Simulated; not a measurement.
Runs of the program on In2Au. It takes space group Fm-3m (No. 225, cubic). Conventional cell: a = 6.502 Å, b = 6.502 Å, c = 6.502 Å, α = 90.00°, β = 90.00°, γ = 90.00°. Around Au (site symmetry m-3m) lie 8 In at 2.82 Å. In (site symmetry -43m) is surrounded by 4 Au at 2.82 Å.

```csv
potentials or basis,spin,k mesh,cutoff (eV),basis error allowed,pressure (GPa)
"all-electron LAPW, inner shells corrected to Dirac's equation",off,7 × 7 × 7,240,0.002 eV/atom,1.5
all-electron PAW datasets made for the crystal,off,7 × 7 × 7,260,-,1.5
"all-electron LAPW, scalar-relativistic",off,7 × 7 × 7,240,0.002 eV/atom,1.5
"all-electron LAPW, non-relativistic",off,7 × 7 × 7,240,0.002 eV/atom,8.7
"all-electron LAPW, scalar-relativistic",off,5 × 5 × 5,240,0.002 eV/atom,(a)
"all-electron LAPW, relativistic spinors","SOC, no magnetisation",5 × 5 × 5,240,0.002 eV/atom,0.6
```

Alike in all rows: task band structure; level PBEsol; cell as given; smearing fermi-dirac 0.05 eV.

Task: Fill in the values left out.

Result: (a) 1.4.

Caveats: the k mesh is thin for a metal, which can move the energy by tens of meV per atom (some runs); relativity is left out, which matters for the heavier elements (some runs).

The runs don't all hold the same shells in valence.

Wall-clock times with 3 atoms in the input: PBEsol band structure (5 runs), 11 to 20 s each; PBEsol band structure with spin-orbit coupling, 87 s. They ran on 2 threads of Arm Neoverse V2 or Intel Xeon Platinum 8259CL (Skylake/Cascade Lake). Each time covers all that its run computed. The hosts were shared, so the times are rough. The program was a development build.
